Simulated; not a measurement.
**ZrSe3, one structure, two calculations**

Cell: an entry of the Crystallography Open Database (COD), ions relaxed with PBE at fixed cell.

Space group P2_1/m (No. 11); a = 5.4100, b = 3.7700, c = 9.4500 Å, β = 97.50°.

```csv
site,Wyckoff,site symmetry,x,y,z
Zr,2e,m,0.7143,0.2500,0.3423
Se3,2e,m,0.8894,0.7500,0.1666
Se5,2e,m,0.4515,0.7500,0.1737
Se7,2e,m,0.7631,0.7500,0.5551
```

One atom of each set is listed.

First run. All values are calculated (DFT, PBE, plane waves and PAW, scalar-relativistic, 420 eV cutoff, Γ-centred 8×12×5 k-points, Fermi–Dirac smearing 0.02 eV), not measured.

| site | V_zz (10²¹ V/m²) | η |
| --- | --- | --- |
| Zr | -0.30 | 0.84 |
| Se3 | 48.5 | 0.05 |
| Se5 | 47.9 | 0.05 |
| Se7 | -4.17 | 0.91 |

Second run. The same atoms and settings, except that the functional is r2SCAN and the cutoff is 500 eV.

Problem. Given the first result, estimate the second.

Solution. 

```json
{"site": "Zr", "V_zz": "-0.55", "η": "0.56", "change of V_zz": "-0.25"}
{"site": "Se3", "V_zz": "51.0", "η": "0.06", "change of V_zz": "+2.44"}
{"site": "Se5", "V_zz": "50.3", "η": "0.07", "change of V_zz": "+2.40"}
{"site": "Se7", "V_zz": "-4.16", "η": "0.78", "change of V_zz": "+0.01"}
```

The largest change of V_zz is on Se3, from 48.5 to 51.0. In per cent, |V_zz| changes by 0 to +5 on Se (all sites that start above 0.5). Where |V_zz| stays above 0.1, η moves most on Zr, from 0.84 to 0.56.

Without spin–orbit coupling (the program notes it for Zr) the gradients can shift by some per cent, and by up to a factor of two, as the program warns.
For the first run: With a gap of 0.2 eV on this mesh, the gradients can still move by some per cent as the k-mesh gets denser.
For the second run: The largest force is 0.4 eV/Å, so the atoms aren't at the calculated equilibrium and relaxing them would move these values. With a gap of 0.5 eV on this mesh, the gradients can still move by some per cent as the k-mesh gets denser.

Timing: of two timed runs behind this (inputs of 8 atoms), the shorter took 4.4 min of wall time and the longer 7.1 min, on one thread of Arm Neoverse V2. Launch command: `dft run input.yaml --threads 1 --pin off --max-ram 3072MiB --backend cpu --events-out ev --progress --plain --runs-dir out`. The hosts were shared, and the program was a development build.
